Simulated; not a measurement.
# SnS (Pnma): a series of runs

Aim: see how the results for SnS move with the level of theory and the settings. Levels: PBE+D4, PBE. Tasks: relaxation of cell and atoms, single point.

All numbers are computed with an electronic-structure code; they aren't measurements. Logs are shortened: lines on timing, memory, paths and dates and some standing lists are left out, and cuts for length are marked.

## Step 1: Starting point

It takes space group Pnma (No. 62, orthorhombic). Conventional cell: a = 11.200 Å, b = 3.987 Å, c = 4.334 Å, α = 90.00°, β = 90.00°, γ = 90.00°. Sn (site symmetry m) has 3 S at 2.63 to 2.67 Å as nearest neighbours. Around S (site symmetry m) lie 3 Sn at 2.63 to 2.67 Å.

## Step 2: Relaxation of cell and atoms, PBE+D4

Contents of input.yaml:

```yaml
crystal:
  lattice:
    - [11.2, 0.0, 0.0]
    - [0.0, 3.987, 0.0]
    - [0.0, 0.0, 4.334]
  atoms:
    - { symbol: Sn, position: [0.8806, 0.75, 0.8802] }
    - { symbol: Sn, position: [0.6194, 0.25, 0.3802] }
    - { symbol: Sn, position: [0.3806, 0.75, 0.6198] }
    - { symbol: Sn, position: [0.1194, 0.25, 0.1198] }
    - { symbol: S, position: [0.1492, 0.75, 0.5207] }
    - { symbol: S, position: [0.3508, 0.25, 0.0207] }
    - { symbol: S, position: [0.6492, 0.75, 0.9793] }
    - { symbol: S, position: [0.8508, 0.25, 0.4793] }
hamiltonian:
  xc: pbe
  pseudopotentials: { kind: paw }
  dispersion: d4
kpoints:
  mp_grid: { grid: [3, 7, 6] }
scf:
  occupations: { method: fermi_dirac, width: 0.05 }
output:
  forces: true
  stress: true
  write_density: true
  write_potential: true
  elf: true
  volumetric_format: npy
relax:
  f_tol: 0.01
  max_steps: 40
  cell: { stress_tol: 0.05 }
```

Potentials or basis: built-in PAW.

Started as:

```console
> dft run input.yaml --threads 2 --pin off --max-ram 5120MiB --backend cpu --events-out ev --progress --plain --runs-dir out
```

The program printed:

```text
Warning: RAYON_NUM_THREADS=2 ignored (pool sized by the plan → 2); use --threads N
Engine: dft, aarch64-unknown-linux-gnu
Pseudopotentials: kind: paw
Pseudopotential: Sn, paw, valence charge 14, recommended cutoff 420 eV (normal), Sn.paw
Pseudopotential: S, paw, valence charge 6, recommended cutoff 420 eV (normal), S.paw
Functional definition: PBE
  parameter kappa = 0.804
  parameter beta = 0.06672455060314922
  exchange = pbe_x(kappa = kappa, mu = beta*pi^2/3)
  correlation = pbe_c(beta = beta)
Crystal: 8 atoms, lattice volume = 193.532 Å³
Basis set: ecut = 420 eV, 3783 PW (Γ), exchange–correlation on 150×54×60 points (8 copies of the dense FFT grid, shifted against one another)
Bands: 48, of which v1, the nominal top of the filled ones, is band 40 counted from 1 (39 counted from 0)
Symmetry: 8 space group operations
Space group: Pnma (ITA 62), of the structure as read, at distance tolerance 5.8e-5 Å
k-points: 32 of 126
Non-local potential: Sn, projectors of the file, l = 0: 2, l = 1: 2, l = 2: 2, l = 3: 2
Non-local potential: S, projectors of the file, l = 0: 2, l = 1: 2, l = 2: 2
PAW form: soft (Blöchl's): semilocal exchange-correlation on the pseudo side does not see the compensation charge
PAW one-centre angular grid: Sn, 590 points (default); XC on 64 Gauss nodes
PAW one-centre angular grid: S, 110 points (default); XC on 64 Gauss nodes
Initial density: superposition of atomic densities (neutral atoms: chi_scale 0, normalization atom), corrected by the library's trained network
Initial wavefunctions: pseudopotential atomic-orbital guess
Functional: x = pbe(κ = 0.804, μ = 0.2195149727645171), c = pbe(β = 0.06672455060314922)
SCF iter   1: F=—  HF=-27711.679169 eV  |F-HF|=—  |Δ(HF+E_count)|=         —  Δρ=1.71e-3  dr2=8.64e-3  ethr=1.77e-3  ⟨swp⟩=7.2  Hψ=6385  notcnv=0  defer=2
preconditioner: auto → Resta (q_TF=auto, 2.355 Å⁻¹)  ε∞=3.2  [insulator: Δε(μ)=0.940 eV  Ē_g=16.252 eV  σ=0.050 eV  W_gap=1.00  n_scr=48 (ndim 8)  ℏωp=23.9 eV  f_vac=0.000  D(μ)=0.00/eV (n_scr^D=0)  ε∞_Penn≈3.2]
SCF iter   2: F=—  HF=-27711.675568 eV  |F-HF|=—  |Δ(HF+E_count)|=   3.60e-3  Δρ=7.33e-4  dr2=7.64e-4  ethr=1.08e-5  ⟨swp⟩=2.0  Hψ=3122  notcnv=0  defer=11
SCF iter   3: F=—  HF=-27711.675844 eV  |F-HF|=—  |Δ(HF+E_count)|=   2.76e-4  Δρ=3.76e-4  dr2=1.80e-4  ethr=9.55e-7  ⟨swp⟩=2.9  Hψ=2829  notcnv=0  defer=11
SCF iter   4: F=—  HF=-27711.676053 eV  |F-HF|=—  |Δ(HF+E_count)|=   2.09e-4  Δρ=7.64e-5  dr2=9.07e-6  ethr=2.25e-7  ⟨swp⟩=2.0  Hψ=2013  notcnv=0  defer=11
[... 100 lines left out ...]
  E_xc         = -1921.673274
  E_vxc        = -736.495569  (∫ρ·V_xc dr)
  E_paw        = -18936.140790  (= ΣΔE_a)
  E_vpaw       = -1423.824727  (= ΣTr[D̂ρ^β])
  E_aug_tail   = 0.000005  (compensation charges beyond the density's cutoff)
  E_ewald      = -6201.061641
  E_disp       = -3.032813  (pairwise vdW)
  E_smearing   = -0.000012  (= −TS)
  E_closure    = -0.000000  (closes the sum)
  Σ components = -27711.686610   (vs F -27711.686610, Δ=0.00e0)
--- Forces (eV/Å), atoms counted from 1 ---
  atom   1  Sn    -0.00225079     0.00000000    -0.00190043
  atom   2  Sn     0.00225079     0.00000000    -0.00190043
  atom   3  Sn    -0.00225079     0.00000000     0.00190043
  atom   4  Sn     0.00225079     0.00000000     0.00190043
  atom   5  S     -0.00232035     0.00000000    -0.00264190
  atom   6  S      0.00232035     0.00000000    -0.00264190
  atom   7  S     -0.00232035     0.00000000     0.00264190
  atom   8  S      0.00232035     0.00000000     0.00264190
  max |Σ_I F_I| component: 0.00e0 eV/Å
--- Stress (GPa, compression-positive) ---
       -0.028526       0.000000       0.000000
        0.000000      -0.027811       0.000000
        0.000000       0.000000      -0.029454
  P = ⅓ Tr σ = -0.0286 GPa (-0.286 kbar)
--- Band table (eV; the first three rows and the last of 32) ---
  k-point 0: bands = ["-12.8227", "-12.8042", "-12.8018", "-12.7950", "-12.7892", "-12.7842", "-12.7830", "-12.7819", "-12.7809", "-12.7785", "-12.7755", "-12.7697", "-12.7618", "-12.7556", "-12.7366", "-12.7336", "-12.7230", "-12.7215", "-12.7128", "-12.7003", "-5.3840", "-5.0264", "-4.1493", "-3.6003", "1.2849", "2.4661", "2.8490", "3.7915", "3.8067", "4.8942", "4.9063", "4.9774", "5.3287", "5.3901", "5.9890", "6.3463", "6.5546", "7.2180", "7.7085", "7.8599", "9.3327", "11.5688", "11.6007", "11.6378", "11.9596", "12.2409", "12.8426", "13.3848"]
  k-point 1: bands = ["-12.8205", "-12.8026", "-12.8021", "-12.7940", "-12.7913", "-12.7878", "-12.7827", "-12.7810", "-12.7777", "-12.7769", "-12.7737", "-12.7699", "-12.7601", "-12.7556", "-12.7373", "-12.7320", "-12.7247", "-12.7225", "-12.7119", "-12.7012", "-5.2475", "-4.9010", "-4.1225", "-3.6304", "0.8484", "2.1454", "2.4446", "3.1415", "3.5576", "5.0544", "5.0710", "5.4862", "5.5896", "6.0724", "6.0933", "6.6068", "6.7172", "7.4160", "7.7753", "7.8820", "9.4871", "10.6415", "11.5324", "11.6677", "11.6741", "11.8781", "12.6859", "12.9812"]
  k-point 2: bands = ["-12.8150", "-12.8040", "-12.7991", "-12.7950", "-12.7934", "-12.7932", "-12.7842", "-12.7810", "-12.7773", "-12.7712", "-12.7692", "-12.7647", "-12.7593", "-12.7550", "-12.7367", "-12.7289", "-12.7287", "-12.7243", "-12.7095", "-12.7034", "-4.8793", "-4.5613", "-4.1511", "-3.7826", "0.2917", "1.2181", "1.7098", "2.4172", "3.8398", "5.2803", "5.5440", "5.9012", "6.2578", "6.3378", "6.4245", "6.6314", "7.1370", "7.8669", "8.0104", "8.4295", "9.6175", "10.1893", "10.3452", "10.5711", "11.1139", "11.3684", "11.5735", "12.0805"]
  k-point 31: bands = ["-12.8209", "-12.8209", "-12.8152", "-12.8152", "-12.7858", "-12.7858", "-12.7792", "-12.7792", "-12.7693", "-12.7693", "-12.7644", "-12.7644", "-12.7443", "-12.7443", "-12.7376", "-12.7376", "-12.7165", "-12.7165", "-12.7093", "-12.7093", "-3.8711", "-3.8711", "-3.7915", "-3.7915", "1.5246", "1.5246", "1.9400", "1.9400", "3.4772", "3.4772", "3.8952", "3.8952", "4.5086", "4.5086", "4.9929", "4.9929", "6.4455", "6.4455", "6.9631", "6.9631", "10.9222", "10.9222", "11.5122", "11.5122", "13.0185", "13.0185", "13.1749", "13.1749"]
--- Relaxed structure (7 steps of the walk, 7 accepted, 1 SCFs on fresh bases) ---
  F+E_penalty+E_count = -27711.68660964 eV   max|allowed force component| = 2.642e-3 eV/Å   (the final SCF, on the basis selected at the relaxed cell)
  cell:  # Å, volume = 190.5432 Å³
    - [11.170763253381864, 0.0, 0.0]
    - [0.0, 4.000477581328245, 0.0]
    - [0.0, 0.0, 4.263819848836943]
  atoms:
    - { symbol: Sn, position: [0.8813515630810916, 0.7499999999999999, 0.8875903572385802] }
    - { symbol: Sn, position: [0.6186484369189084, 0.24999999999999997, 0.38759035723858] }
    - { symbol: Sn, position: [0.3813515630810915, 0.7499999999999999, 0.6124096427614198] }
    - { symbol: Sn, position: [0.1186484369189084, 0.24999999999999997, 0.11240964276141996] }
    - { symbol: S, position: [0.14727162541032018, 0.7499999999999999, 0.5249031718362324] }
    - { symbol: S, position: [0.35272837458967976, 0.24999999999999997, 0.02490317183623237] }
    - { symbol: S, position: [0.6472716254103202, 0.7499999999999999, 0.9750968281637672] }
    - { symbol: S, position: [0.8527283745896798, 0.24999999999999997, 0.47509682816376764] }
```

v_z.tsv:

```text
# z_ang	v_es[eV]	v_tot[eV]
# format = dft-planar-average/11
# xc	pbe
# density_cutoff_ev	1680
# datasets	Sn=:simpson_from_first_knot:soft	S=:simpson_from_first_knot:soft
# lattice	11.170763253	0.000000000	0.000000000
# lattice	0.000000000	4.000477581	0.000000000
# lattice	0.000000000	0.000000000	4.263819849
# sites	8
# site	50	9.845369654	3.000358186	3.784525383
# site	50	6.910775226	1.000119395	1.652615458
# site	50	4.259988027	3.000358186	2.611204390
# site	50	1.325393599	1.000119395	0.479294466
# site	16	1.645136461	3.000358186	2.238092563
# site	16	3.940245165	1.000119395	0.106182638
# site	16	7.230518088	3.000358186	4.157637210
# site	16	9.525626792	1.000119395	2.025727286
0.000000	4.094855e0	-6.621685e0
0.142127	4.334275e0	-6.324961e0
0.284255	5.001107e0	-5.506711e0
0.426382	5.929490e0	-4.376512e0
0.568509	6.824035e0	-3.243553e0
0.710637	7.378348e0	-2.421282e0
[... 22 lines left out ...]
3.979565	5.001107e0	-5.506711e0
4.121693	4.334275e0	-6.324961e0
```

It took 93 s on 2 threads of Arm Neoverse V1, shared host; peak memory 0.59 GiB.

What came out:

| Quantity | Value |
| --- | --- |
| Free energy | -27711.6866 eV |
| Relaxed volume | 23.82 Å³/atom |
| Relaxed cell | a = 11.171 Å, b = 4.000 Å, c = 4.264 Å, α = 90.00°, β = 90.00°, γ = 90.00° |
| Space group after relaxing (to 0.05 Å) | Pnma (No. 62) |
| Energy gained by relaxing | 1.3 meV/atom |
| Ionic steps | 8 |
| Pressure after relaxing | 0.0 GPa |
| Largest force after relaxing | 0.004 eV/Å |
| Band gap on the k mesh | 0.86 eV, indirect (least direct gap 0.91 eV) |

Forces on the atoms (eV/Å):
```
Sn  -0.002  0.000 -0.002
Sn   0.002  0.000 -0.002
Sn  -0.002  0.000  0.002
Sn   0.002  0.000  0.002
S   -0.002  0.000 -0.003
S    0.002  0.000 -0.003
S   -0.002  0.000  0.003
S    0.002  0.000  0.003
```

The path:
| step | energy change (eV) | largest force (eV/Å) | volume (Å³) |
| --- | --- | --- | --- |
| 1 | 0.0000 | 0.1057 | 193.53 |
| 2 | -0.0041 | 0.0439 | 191.34 |
| 3 | -0.0091 | 0.0412 | 191.10 |
| 4 | -0.0100 | 0.0163 | 191.29 |
| 5 | -0.0110 | 0.0183 | 190.30 |
| 6 | -0.0111 | 0.0117 | 190.32 |
| 7 | -0.0112 | 0.0035 | 190.54 |
| 8 | -0.0107 | 0.0035 | 190.54 |

Final structure:
```cif
data_structure
_symmetry_space_group_name_H-M 'P 1'
_symmetry_Int_Tables_number 1
_cell_length_a 11.1708
_cell_length_b 4.0005
_cell_length_c 4.2638
_cell_angle_alpha 90.000
_cell_angle_beta 90.000
_cell_angle_gamma 90.000
_cell_volume 190.54
loop_
_atom_site_label
_atom_site_type_symbol
_atom_site_fract_x
_atom_site_fract_y
_atom_site_fract_z
_atom_site_occupancy
Sn1 Sn 0.88135 0.75000 0.88759 1
Sn2 Sn 0.61865 0.25000 0.38759 1
Sn3 Sn 0.38135 0.75000 0.61241 1
Sn4 Sn 0.11865 0.25000 0.11241 1
S1 S 0.14727 0.75000 0.52490 1
S2 S 0.35273 0.25000 0.02490 1
S3 S 0.64727 0.75000 0.97510 1
S4 S 0.85273 0.25000 0.47510 1
```

Levels at points of the mesh, in eV from the valence-band top:
```tsv
k point	band 36	band 37	band 38	band 39	band 40	band 41	band 42	band 43	band 44	band 45
(0.00, 0.00, 0.00)	-2.12	-1.92	-1.25	-0.76	-0.61	0.86	3.10	3.13	3.17	3.49
(0.00, 0.00, -0.50)	-1.76	-0.89	-0.89	-0.05	-0.05	1.51	1.51	1.95	1.95	2.00
```

Caveat: odd divisions of the mesh miss points on the zone boundary, where band edges often lie, so the gap on the mesh can be too wide; the plane-wave basis is chosen anew once the cell has moved, so the energies of steps on either side of that aren't comparable; spin-orbit coupling is left out, which moves the levels of the heavy elements.

## Step 3: Single point, PBE

Edit input.yaml of step 2 so:

```diff
@@ -17,3 +17,2 @@
   pseudopotentials: { kind: paw }
-  dispersion: d4
 kpoints:
@@ -22,2 +21,4 @@
   occupations: { method: fermi_dirac, width: 0.05 }
+basis:
+  ecutwfc: "250 eV"
 output:
@@ -25,9 +26,2 @@
   stress: true
-  write_density: true
-  write_potential: true
-  elf: true
-  volumetric_format: npy
-relax:
-  f_tol: 0.01
-  max_steps: 40
-  cell: { stress_tol: 0.05 }
+  eigenvalues: true
```

Potentials or basis: built-in PAW.

Started as:

```console
> dft run input.yaml --threads 2 --pin off --max-ram 5120MiB --backend cpu --events-out ev --progress --plain --runs-dir out
```

It took 5.3 s on 2 threads of Arm Neoverse V1, shared host; peak memory 0.42 GiB.

The run converged. Its results:

```
Free energy            : -27706.3599 eV
Pressure               : 2.7 GPa
Largest force          : 0.198 eV/Å
Band gap on the k mesh : 0.97 eV, indirect (least direct gap 1.04 eV)
```

Forces in eV/Å, atoms in the order of the input:
```
Sn   0.159  0.000  0.117
Sn  -0.159  0.000  0.117
Sn   0.159  0.000 -0.117
Sn  -0.159  0.000 -0.117
S   -0.129  0.000  0.115
S    0.129  0.000  0.115
S   -0.129  0.000 -0.115
S    0.129  0.000 -0.115
```

Stress tensor (GPa, compression positive):
```
2.80 0.00 0.00
0.00 2.83 0.00
0.00 0.00 2.44
```

Levels at points of the mesh, in eV from the valence-band top:
```csv
k point,band 36,band 37,band 38,band 39,band 40,band 41,band 42,band 43,band 44,band 45
"(0.00, 0.00, 0.00)",-2.06,-1.84,-1.13,-0.73,-0.47,1.03,3.01,3.05,3.12,3.44
"(0.00, 0.00, -0.50)",-1.72,-0.90,-0.90,-0.03,-0.03,1.60,1.60,2.07,2.07,2.30
```

Caveat: odd divisions of the mesh miss points on the zone boundary, where band edges often lie, so the gap on the mesh can be too wide; the pressure holds a Pulay correction of +15.0 GPa for the finite cutoff; spin-orbit coupling is left out, which moves the levels of the heavy elements; the cutoff lies under the one recommended for these potentials.

## Step 4: Against experiment

Step 3. The gap isn't set beside the deposited one, since this odd mesh misses points on the zone boundary.
